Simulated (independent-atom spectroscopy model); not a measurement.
X-ray fluorescence of Zn₃WN₄

Material: Zn₃WN₄, density 7.393 g/cm³ (from a DFT-relaxed cell). Calculated with the Sherman equation for a thick sample under monochromatic light: primary fluorescence only, ideal detector. Only a fixed set of main lines is modelled (Kα, Kβ; from Sc Lℓ, Lη, Lα, Lβ1-4,6,15, Lγ1-3; from Gd Mα and Mβ, which are rough), and Siegbahn partners within 80 eV are merged at their weighted mean. Lines under 1 keV or 0.3 % are left out.

Conditions: 15 keV photons, incidence 60°, take-off 40° from the surface.

```csv
energy (keV),assignment,relative intensity,depth (μm)
1.773,"W Mα1,2",0.47,0.42
7.387,W Lℓ,1.5,4.5
8.391,"W Lα1,2",37.9,5.5
8.631,"Zn Kα1,2",100.0,5.7
8.724,W Lη,0.71,5.8
9.525,W Lβ4,3.3,6.5
9.572,"Zn Kβ1,3",15.7,6.5
9.612,W Lβ6,0.51,6.6
9.672,W Lβ1,17.3,3.8
9.819,W Lβ3,2.5,3.9
9.960,"W Lβ2,15",4.9,4.0
11.285,W Lγ1,3.3,3.9
11.646,"W Lγ2,3",1.1,3.7
```

The depth is the 1/e sampling depth of each line in this geometry.

No peak is listed for N: its lines are not excited, lie outside the range or fall under the cut.
